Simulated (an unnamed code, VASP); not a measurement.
**InAs in VASP and in the unnamed code**

The input INCAR:

```
SYSTEM = InAs
PREC = Accurate
ENCUT = 520
EDIFF = 1E-6
ISMEAR = -1
SIGMA = 0.05
LREAL = .False.
LASPH = .True.
NELM = 80
ALGO = Normal
ISIF = 2
LWAVE = .False.
LCHARG = .False.
GGA = PE
```

File KPOINTS:

```
regular mesh
0
Gamma
  7 7 4
  0 0 0
```

Contents of POSCAR:

```
InAs
1.0
    4.3113997005      0.0000000000      0.0000000000
   -2.1556998503      3.7337816665      0.0000000000
    0.0000000000      0.0000000000      7.0887855800
In As
2 2
Direct
    0.3333333333      0.6666666667      0.0005881400
    0.6666666667      0.3333333333      0.5005881400
    0.3333333333      0.6666666667      0.3749118600
    0.6666666667      0.3333333333      0.8749118600
```

The input KPOINTS_OPT:

```
path GMKGALHA,LM,KH
15
line-mode
reciprocal
 0.0000000000  0.0000000000  0.0000000000  G
 0.5000000000  0.0000000000  0.0000000000  M

 0.5000000000  0.0000000000  0.0000000000  M
 0.3333333333  0.3333333333  0.0000000000  K

 0.3333333333  0.3333333333  0.0000000000  K
 0.0000000000  0.0000000000  0.0000000000  G

 0.0000000000  0.0000000000  0.0000000000  G
 0.0000000000  0.0000000000  0.5000000000  A

 0.0000000000  0.0000000000  0.5000000000  A
 0.5000000000  0.0000000000  0.5000000000  L

 0.5000000000  0.0000000000  0.5000000000  L
 0.3333333333  0.3333333333  0.5000000000  H

 0.3333333333  0.3333333333  0.5000000000  H
 0.0000000000  0.0000000000  0.5000000000  A

 0.5000000000  0.0000000000  0.5000000000  L
 0.5000000000  0.0000000000  0.0000000000  M

 0.3333333333  0.3333333333  0.0000000000  K
 0.3333333333  0.3333333333  0.5000000000  H
```

The input input.yaml:

```yaml
crystal:
  lattice:
    - [4.3113997005, 0.0, 0.0]
    - [-2.1556998503, 3.7337816665, 0.0]
    - [0.0, 0.0, 7.08878558]
  atoms:
    - { symbol: In, position: [0.3333333333, 0.6666666667, 0.00058814] }
    - { symbol: In, position: [0.6666666667, 0.3333333333, 0.50058814] }
    - { symbol: As, position: [0.3333333333, 0.6666666667, 0.37491186] }
    - { symbol: As, position: [0.6666666667, 0.3333333333, 0.87491186] }
hamiltonian:
  xc: pbe
  pseudopotentials: { kind: paw }
kpoints:
  mp_grid: { grid: [7, 7, 4] }
  band_path:
    path:
      - [[0.0, 0.0, 0.0], [0.5, 0.0, 0.0], [0.3333333333, 0.3333333333, 0.0], [0.0, 0.0, 0.0], [0.0, 0.0, 0.5], [0.5, 0.0, 0.5], [0.3333333333, 0.3333333333, 0.5], [0.0, 0.0, 0.5]]
      - [[0.5, 0.0, 0.5], [0.5, 0.0, 0.0]]
      - [[0.3333333333, 0.3333333333, 0.0], [0.3333333333, 0.3333333333, 0.5]]
    npoints: 14
scf:
  occupations: { method: fermi_dirac, width: 0.05 }
  n_extra_bands: 10
output:
  forces: true
  stress: true
  eigenvalues: true
  fatbands: false
```

Measurements of this composition are mostly on another form, of space group No. 216.

Alike in both runs: task band structure; functional PBE; k mesh 7 × 7 × 4; occupations fermi-dirac, width 0.05 eV; no spin polarisation.

```csv
,VASP,unnamed code
version,VASP 6.6.1,unnamed code
potentials or method,"VASP PAW PBE potentials, release 64 (In_d, As)",unnamed-code PAW
plane-wave cutoff (eV),520,420
valence electrons in the cell,36,56
```

```csv
,VASP,unnamed code,unnamed code less VASP
gap on the k mesh at the Fermi level (eV),none,none,-
pressure (GPa),2.0,2.0,-0.06
rms of the force components (eV/Å),0.005,0.005,0.0000
```

Atom by atom the forces differ by 0.000 eV/Å (rms over components). A gap of «none» marks a metal or a gap that the smearing closes. The two sets of potentials don't hold the same shells in valence.

Caveats: spin-orbit coupling is left out, which moves the levels of the heavy elements; this crystal is a semiconductor, whose small gap the functional closes, so the metal is an error of the method.

Time and hardware:

|  | VASP | unnamed code |
| --- | --- | --- |
| wall time | not given | 25 s |
| run on | 1 core | 2 threads |
| processor | Intel Xeon Platinum 8488C (Sapphire Rapids) | Intel Xeon at 2.5 GHz (Skylake/Cascade Lake) |
| launch command | `mpirun -np 1 vasp_std > vasp.out` | `dft run input.yaml --threads 2 --pin off --max-ram 5632MiB --backend cpu --events-out ev --progress --plain --runs-dir out` |

Each time is that of a single run on a host shared with other jobs, which can slow it. A time includes anything else that the run computed. The unnamed code was a development build. These times show the scale of the cost.
